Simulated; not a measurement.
Crystal: MgO2.

```
Mg O
1.0
     1.60476    0.92651    3.49398
    -1.60476    0.92651    3.49398
     0.00000   -1.85302    3.49398
Mg O
1 2
Direct
  0.00000 0.00000 0.00000
  0.57121 0.57121 0.57121
  0.42879 0.42879 0.42879
```

The cell comes from a database or a generator and needn't be the stable form of this composition.

Base run:

| Item | Value |
| --- | --- |
| Program | unnamed code |
| Functional | LDA |
| Potentials or basis | all-electron LAPW, scalar-relativistic |
| Cutoff | 553 eV (chosen from the basis error) |
| Basis error allowed | 0.002 eV/atom |
| k mesh | 10 × 10 × 10 |
| Occupations | fermi-dirac, width 0.05 eV |
| Spin | no spin polarisation |

Its results: band gap on the k mesh 2.19 eV, direct; pressure -9.9 GPa; largest force 0.416 eV/Å.

Problem. The run is repeated on the same cell with these changes: functional from LDA to PBEsol. What comes out?

Solution. Band gap on the k mesh 2.24 eV, direct; pressure -4.8 GPa; largest force 0.300 eV/Å.

PBEsol binds less tightly than LDA, so the same cell stands under more pressure.

A k mesh can miss the band edges.

Wall-clock times with 3 atoms in the input: LDA band structure, 15 s; PBEsol band structure, 15 s. They ran on 2 threads of Arm Neoverse V2. This isn't a like-for-like benchmark. The hosts were shared, so the times are rough. The program was a development build.
